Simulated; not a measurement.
The system is BaTiO3.

```xyz
5
Lattice="2.8274 1.6324 2.3184 -2.8274 1.6324 2.3184 0.0000 -3.2648 2.3184" Properties=species:S:1:pos:R:3 pbc="T T T"
Ba    0.0000    0.0000    0.0000
Ti    0.0000    0.0000    3.3698
O     1.3885   -0.8017    2.3988
O    -1.3885   -0.8017    2.3988
O     0.0000    1.6033    2.3988
```

Base run:

```yaml
Program: an electronic-structure code
Functional: LDA
Potentials_or_basis: all-electron LAPW, scalar-relativistic
Cutoff: 408 eV (chosen from the basis error)
Basis_error_allowed: 0.002 eV/atom
k_mesh: 7 × 7 × 7
Occupations: fermi-dirac, width 0.05 eV
Spin: no spin polarisation
```

Its results: band gap on the k mesh 2.41 eV, indirect (least direct gap 2.70 eV); pressure -5.9 GPa; largest force 0.162 eV/Å.

**Question.** The run is repeated on the same cell with these changes: functional from LDA to r2SCAN. What comes out?

**Answer.** Band gap on the k mesh 2.85 eV, indirect (least direct gap 3.16 eV); pressure 1.8 GPa; largest force 0.133 eV/Å.

r2SCAN gives the wider gap, since meta-GGAs in the generalised Kohn-Sham scheme recover part of the derivative discontinuity.

Caveats: spin-orbit coupling is left out, which moves the levels of the heavy elements.

A k mesh can miss the band edges.

Wall times with 5 atoms in the input: LDA band structure, 48 s; r2SCAN band structure, 52 s. They ran on 4 threads of Intel Xeon at 2.5 GHz (Skylake/Cascade Lake). The times give a sense of scale, and aren't a controlled comparison. The hosts were shared, and the program was a development build.
